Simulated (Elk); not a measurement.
# MgS (Niningerite) under changes of volume

One of the cells (17.962 Å³/atom); the others are scaled copies at fixed shape and fractional positions:

```xyz
2
Lattice="0.0000 2.6189 2.6189 2.6189 0.0000 2.6189 2.6189 2.6189 0.0000" Properties=species:S:1:pos:R:3 pbc="T T T"
S     2.6189    2.6189    2.6189
Mg    0.0000    0.0000    0.0000
```

| Property | Result |
| --- | --- |
| Program | Elk 11.2.3 (patched build) |
| Functional | PBE |
| Potentials or basis | APW+lo converged |
| rgkmax | 10 |
| k mesh | 9 × 9 × 9 |
| Occupations | fermi-dirac, width 0.05 eV |
| Spin | no spin polarisation |

```tsv
volume (Å³/atom)	energy over the lowest point (meV/atom)	gap on the mesh (eV)
16.553	?	?
16.905	13.35	3.00
17.257	5.20	2.96
17.962	0.00	2.87
18.314	2.26	2.83
18.666	7.35	2.79
```

Q: What does the run at 16.553 Å³/atom give?

A: Energy over the lowest point 25.74 meV/atom; gap on the mesh 3.05 eV.

Worked out: A Birch-Murnaghan fit of order 3 (a polynomial in V^(-2/3)) to the other rows has its minimum at 17.88 Å³/atom with B0 = V·E''(V) = 74 GPa and B' = 4.1. It gives 25.73 meV/atom at 16.553 Å³/atom, against the run's 25.74. A straight line through the other rows of the gap, of slope -2.14 eV per unit of ln V, extrapolates to 3.05 eV, against the run's 3.05.

Energies are extrapolated to zero smearing.

Caveats: an odd mesh through Γ misses points on the zone boundary, where band edges often lie.

Run times: 6 timed runs behind this (PBE equation of state; inputs of 2 atoms) took 20 to 24 s of wall time each (median 22 s), on 4 threads of Arm Neoverse V1. Launch command: `OMP_NUM_THREADS=4 elk`. The hosts were shared, so the times are rough.
